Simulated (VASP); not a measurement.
# LaSe (Fm-3m) in VASP: notebook

One crystal, LaSe, is run at these levels: PBE, SCAN+D3; tasks: single point, atomic charges.

Everything below comes from runs of VASP 6.6.1. Logs are shortened: lines on timing, memory, paths and dates and some standing lists are left out, and cuts for length are marked.

## Step 1: The structure

The structure is cubic, space group Fm-3m (No. 225). Conventional cell: a = 6.060 Å, b = 6.060 Å, c = 6.060 Å, α = 90.00°, β = 90.00°, γ = 90.00°. La (site symmetry m-3m) is surrounded by 6 Se at 3.03 Å. Se (site symmetry m-3m) is surrounded by 6 La at 3.03 Å.

## Step 2: Single point, PBE

INCAR reads:

```
PREC = Accurate
ENCUT = 500
EDIFF = 1E-7
ISMEAR = 0
SIGMA = 0.02
LREAL = F
LASPH = T
NELM = 80
ALGO = Normal
ISIF = 2
LWAVE = F
LCHARG = T
GGA = PE
LELF = T
LVHAR = T
```

KPOINTS reads:

```
regular mesh
0
Gamma
  4 4 4
```

POSCAR reads:

```
LaSe
1.0
    0.0000000000      3.0300000000      3.0300000000
    3.0300000000      0.0000000000      3.0300000000
    3.0300000000      3.0300000000      0.0000000000
La Se
1 1
Direct
    0.0000000000      0.0000000000      0.0000000000
    0.5000000000      0.5000000000      0.5000000000
```

Potentials or basis: VASP PAW PBE potentials, release 64 (La_GW, Se_GW).

Command:

```console
cat potpaw_PBE.64/La_GW/POTCAR potpaw_PBE.64/Se_GW/POTCAR > POTCAR
mpirun -np 1 vasp_std > vasp.out
```

OUTCAR:

```text
PREC = Accurate
   ENCUT = 500
   EDIFF = 1E-7
   ISMEAR = 0
   LREAL = F
   LASPH = T
   NELM = 80
   ISIF = 2
   GGA = PE

 ion  position               nearest neighbor table
   1  0.000  0.000  0.000-
   2  0.500  0.500  0.500-

  LATTYP: Found a face centered cubic cell.
 ALAT       =     6.0600000000

  Lattice vectors:

 A1 = (   0.0000000000,   3.0300000000,   3.0300000000)
 A2 = (   3.0300000000,   0.0000000000,   3.0300000000)
 A3 = (   3.0300000000,   3.0300000000,   0.0000000000)

Analysis of symmetry for initial positions (statically):
=====================================================================
 Subroutine PRICEL returns:
 Original cell was already a primitive cell.

 Routine SETGRP: Setting up the symmetry group for a
 face centered cubic supercell.

 Subroutine GETGRP returns: Found 48 space group operations
 (whereof 48 operations were pure point group operations)
 out of a pool of 48 trial point group operations.

The static configuration has the point symmetry O_h .

Analysis of symmetry for dynamics (positions and initial velocities):
=====================================================================
 Subroutine PRICEL returns:
 Original cell was already a primitive cell.

 Routine SETGRP: Setting up the symmetry group for a
 face centered cubic supercell.

 Subroutine GETGRP returns: Found 48 space group operations
 (whereof 48 operations were pure point group operations)
 out of a pool of 48 trial point group operations.

The dynamic configuration has the point symmetry O_h .

 Subroutine INISYM returns: Found 48 space group operations
 (whereof 48 operations are pure point group operations),
 and found     1 'primitive' translations

----------------------------------------------------------------------------------------

                                     Primitive cell

  volume of cell :      55.6363

  direct lattice vectors                    reciprocal lattice vectors
     0.000000000  3.030000000  3.030000000    -0.165016502  0.165016502  0.165016502
     3.030000000  0.000000000  3.030000000     0.165016502 -0.165016502  0.165016502
     3.030000000  3.030000000  0.000000000     0.165016502  0.165016502 -0.165016502

  length of vectors
     4.285067094  4.285067094  4.285067094     0.285816965  0.285816965  0.285816965

  position of ions in fractional coordinates (direct lattice)
     0.000000000  0.000000000  0.000000000
     0.500000000  0.500000000  0.500000000

  ion indices of the primitive-cell ions
   primitive index   ion index
                 1           1
                 2           2

----------------------------------------------------------------------------------------

 KPOINTS: regular mesh

Automatic generation of k-mesh.
 Grid dimensions read from file:
 generate k-points for:    4    4    4

 Generating k-lattice:

  Cartesian coordinates                     Fractional coordinates (reciprocal lattice)
    -0.041254125  0.041254125  0.041254125     0.250000000  0.000000000  0.000000000
     0.041254125 -0.041254125  0.041254125     0.000000000  0.250000000  0.000000000
     0.041254125  0.041254125 -0.041254125     0.000000000  0.000000000  0.250000000

  Length of vectors
     0.071454241  0.071454241  0.071454241

  Shift w.r.t. Gamma in fractional coordinates (k-lattice)
     0.000000000  0.000000000  0.000000000

 Subroutine IBZKPT returns following result:
 ===========================================

 Found      8 irreducible k-points:

 Following reciprocal coordinates:
            Coordinates               Weight
  0.000000  0.000000  0.000000      1.000000
  0.250000  0.000000  0.000000      8.000000
  0.500000  0.000000  0.000000      4.000000
  0.250000  0.250000  0.000000      6.000000
  0.500000  0.250000  0.000000     24.000000
 -0.250000  0.250000  0.000000     12.000000
  0.500000  0.500000  0.000000      3.000000
 -0.250000  0.500000  0.250000      6.000000
   k-points           NKPTS =      8   k-points in BZ     NKDIM =      8   number of bands    NBANDS=     12
   number of dos      NEDOS =    301   number of ions     NIONS =      2
   total plane-waves  NPLWV =  32768
   dimension x,y,z NGX =    32 NGY =   32 NGZ =   32
   dimension x,y,z NGXF=    64 NGYF=   64 NGZF=   64
   ions per type =               1   1
   NGX,Y,Z   is equivalent  to a cutoff of  12.41, 12.41, 12.41 a.u.
   NGXF,Y,Z  is equivalent  to a cutoff of  24.83, 24.83, 24.83 a.u.
 SYSTEM =  unknown system
   PREC   = accura    normal or accurate (medium, high low for compatibility)
   ISTART =      0    job   : 0-new  1-cont  2-samecut
   ICHARG =      2    charge: 1-file 2-atom 10-const
   ISPIN  =      1    spin polarized calculation?
   LNONCOLLINEAR =      F non collinear calculations
   LSORBIT =      F    spin-orbit coupling
   LASPH  =      T    aspherical Exc in radial PAW
   ENCUT  =  500.0 eV  36.75 Ry    6.06 a.u.   7.81  7.81  7.81*2*pi/ulx,y,z
   NELM   =     80;   NELMIN=  2; NELMDL= -5     # of ELM steps
   EDIFF  = 0.1E-06   stopping-criterion for ELM
   LREAL  =      F    real-space projection
   EDIFFG = 0.1E-05   stopping-criterion for IOM
   NSW    =      0    number of steps for IOM
   IBRION =     -1    ionic relax: 0-MD 1-quasi-New 2-CG
   NFREE  =      0    steps in history (QN), initial steepest desc. (CG)
   ISIF   =      2    stress and relaxation
   ISYM   =      2    0-nonsym 1-usesym 2-fastsym
   POTIM  = 0.5000    time-step for ionic-motion
   TEBEG  =    0.0;   TEEND  =   0.0 temperature during run
   PSTRESS=    0.0 pullay stress
   NELECT =      17.0000    total number of electrons
   NUPDOWN=      -1.0000    fix difference up-down
   EMIN   =  10.00;   EMAX   =-10.00  energy-range for DOS
   EFERMI =   0.00;   METHOD = LEGACY
   ISMEAR =     0;   SIGMA  =   0.02  broadening in eV -4-tet -1-fermi 0-gaus
   EFERMI_NEDOS =   21; number of points for ismear=-14 and -15
   IALGO  =     38    algorithm
   IMIX   =      4    mixing-type and parameters
     AMIX     =   0.40;   BMIX     =  1.00
     AMIX_MAG =   1.60;   BMIX_MAG =  1.00
  volume/ion in A,a.u.               =      27.82       187.73
  Fermi-wavevector in a.u.,A,eV,Ry     =   1.102652  2.083710 16.542530  1.215842
  Thomas-Fermi vector in A             =   2.239098
   LORBIT       =      0    0 simple, 1 ext, 2 COOP (PROOUT), +10 PAW based schemes
   GGA     = PE    functional components
   LHFCALC =     F    Hartree Fock is set to
   AEXX    =    0.0000 exact exchange contribution
   IVDW    =     0    specifies the selected vdW correction
   LEPSILON=     F    determine dielectric tensor
   LRPA    =     F    only Hartree local field effects (RPA)
 non-spin polarized calculation
 Gauss-broadening in eV      SIGMA  =   0.02
  energy-cutoff  :      500.00
  volume of cell :       55.64
 maximum number of plane-waves:      1428
   NGX = 15   NGY = 15   NGZ = 15

 number of electron      17.0000003 magnetization

 Free energy of the ion-electron system (eV)
  ---------------------------------------------------
  ext. energy  EPLUGINS =         0.00000000
  ---------------------------------------------------
  free energy    TOTEN  =       -12.19463129 eV

  energy without entropy =      -12.19368650  energy(sigma->0) =      -12.19415889

 E-fermi :   8.1673     XC(G=0):  -9.9969

 val. band max:        8.1428211504   @ k =   0.5000   0.2500   0.0000
 cond. band min:       8.6056646982   @ k =   0.0000   0.0000   0.0000
 fundamental gap:      0.4628435478
 Fermi energy:         8.1673105832

 k-point     1 :       0.0000    0.0000    0.0000
  band No.  band energies     occupation
      1     -24.7940      2.00000
      2      -8.3770      2.00000
      3      -8.3770      2.00000
      4      -8.3770      2.00000
      5      -5.6664      2.00000
      6       5.5290      2.00000
      7       5.5290      2.00000
      8       5.5290      2.00000
      9       8.6057      0.00000
     10       8.6057      0.00000
     11       8.6057      0.00000
     12       9.5984      0.00000

 k-point     2 :       0.2500    0.0000    0.0000
  band No.  band energies     occupation
      1     -24.7688      2.00000
      2      -8.9327      2.00000
      3      -8.3950      2.00000
      4      -8.3950      2.00000
      5      -4.9479      2.00000
      6       3.9295      2.00000
      7       4.6152      2.00000
      8       4.6152      2.00000
      9       8.6851      0.00000
     10       9.2897      0.00000
     11       9.2897      0.00000
     12       9.9928      0.00000

 k-point     3 :       0.5000    0.0000    0.0000
  band No.  band energies     occupation
      1     -24.7434      2.00000
      2      -9.3449      2.00000
      3      -8.4126      2.00000
      4      -8.4126      2.00000
      5      -4.3476      2.00000
      6       2.8531      2.00000
      7       4.0046      2.00000
      8       4.0046      2.00000
      9       9.4220      0.00000
     10       9.7812      0.00000
     11       9.7815      0.00000
     12      10.0696      0.00000

 k-point     4 :       0.2500    0.2500    0.0000
  band No.  band energies     occupation
      1     -24.7608      2.00000
      2      -8.8216      2.00000
      3      -8.4789      2.00000
      4      -8.4789      2.00000
      5      -5.1186      2.00000
      6       3.7206      2.00000
      7       5.2796      2.00000
      8       5.2796      2.00000
      9       7.4162      2.00000
     10       9.7587      0.00000
     11       9.7632      0.00000
     12       9.7697      0.00000

 k-point     5 :       0.5000    0.2500    0.0000
  band No.  band energies     occupation
      1     -24.7357      2.00000
      2      -9.0629      2.00000
      3      -8.5954      2.00000
      4      -8.4977      2.00000
      5      -4.9034      2.00000
      6       3.8180      2.00000
      7       4.4541      2.00000
      8       4.6076      2.00000
      9       8.1428      1.91667
     10       9.7982      0.00000
     11       9.8543      0.00000
     12       9.9851      0.00000

 k-point     6 :      -0.2500    0.2500    0.0000
  band No.  band energies     occupation
      1     -24.7438      2.00000
      2      -9.0891      2.00000
      3      -8.6092      2.00000
      4      -8.4142      2.00000
      5      -4.6960      2.00000
      6       3.3360      2.00000
      7       4.1231      2.00000
      8       4.8050      2.00000
      9       9.0919      0.00000
     10       9.5026      0.00000
     11       9.6966      0.00000
     12       9.8821      0.00000

 k-point     7 :       0.5000    0.5000    0.0000
  band No.  band energies     occupation
      1     -24.7280      2.00000
      2      -8.8880      2.00000
      3      -8.5799      2.00000
      4      -8.5799      2.00000
      5      -5.5029      2.00000
      6       4.7518      2.00000
      7       5.3479      2.00000
      8       5.3479      2.00000
      9       6.7143      2.00000
     10       9.9186      0.00000
     11       9.9260      0.00000
     12      10.0291      0.00000

 k-point     8 :      -0.2500    0.5000    0.2500
  band No.  band energies     occupation
      1     -24.7276      2.00000
      2      -8.7579      2.00000
      3      -8.7366      2.00000
      4      -8.7366      2.00000
      5      -5.0508      2.00000
      6       3.9743      2.00000
      7       4.7630      2.00000
      8       4.7630      2.00000
      9       8.9312      0.00000
     10       8.9312      0.00000
     11       9.9744      0.00000
     12      10.0070      0.00000

------------------------ aborting loop because EDIFF is reached ----------------------------------------

  FORCE on cell =-STRESS in cart. coord.  units (eV):
  Direction    XX          YY          ZZ          XY          YZ          ZX
  --------------------------------------------------------------------------------------
  -------------------------------------------------------------------------------------
  Total        0.5559788      0.5559788      0.5559788      0.0000000      0.0000000      0.0000000
  in kB       16.0107219     16.0107219     16.0107219      0.0000000      0.0000000      0.0000000
  external PRESSURE =      16.0107219 kB  Pullay stress =       0.0000000 kB

 VOLUME and BASIS-vectors are now :
 -----------------------------------------------------------------------------
  energy-cutoff  :      500.00
  volume of cell :       55.64
      direct lattice vectors                 reciprocal lattice vectors
     0.000000000  3.030000000  3.030000000    -0.165016502  0.165016502  0.165016502
     3.030000000  0.000000000  3.030000000     0.165016502 -0.165016502  0.165016502
     3.030000000  3.030000000  0.000000000     0.165016502  0.165016502 -0.165016502

 POSITION                                       TOTAL-FORCE (eV/Angst)
 -----------------------------------------------------------------------------------
      0.00000      0.00000      0.00000         0.000000     -0.000000      0.000000
      3.03000      3.03000      3.03000         0.000000      0.000000     -0.000000
 -----------------------------------------------------------------------------------
    total drift:                                0.000000     -0.000000     -0.000000

  FREE ENERGIE OF THE ION-ELECTRON SYSTEM (eV)
  ---------------------------------------------------
  free  energy   TOTEN  =       -12.1946312868 eV

  energy  without entropy=      -12.1936864969  energy(sigma->0) =      -12.19415889
```

Run time: 14 s. Hardware: 1 thread of Intel Xeon Platinum 8259CL at 2.50GHz (Skylake/Cascade Lake), shared host; peak memory 0.18 GiB.

What came out:

```yaml
Free_energy: -12.1946 eV
Pressure: 1.6 GPa
Band_gap_on_the_k_mesh: none (metal or under the smearing width)
```

Levels at points of the mesh, in eV from the Fermi level:
| k point | band 5 | band 6 | band 7 | band 8 | band 9 | band 10 | band 11 | band 12 |
| --- | --- | --- | --- | --- | --- | --- | --- | --- |
| (0.00, 0.00, 0.00) | -13.83 | -2.64 | -2.64 | -2.64 | 0.44 | 0.44 | 0.44 | 1.43 |
| (0.50, 0.00, 0.00) | -12.51 | -5.31 | -4.16 | -4.16 | 1.25 | 1.61 | 1.61 | 1.90 |
| (0.50, 0.50, 0.00) | -13.67 | -3.42 | -2.82 | -2.82 | -1.45 | 1.75 | 1.76 | 1.86 |

Caveat: the k mesh is coarse (spacing up to 0.45 Å⁻¹), so the values aren't converged.

[end of part 1 of 2]
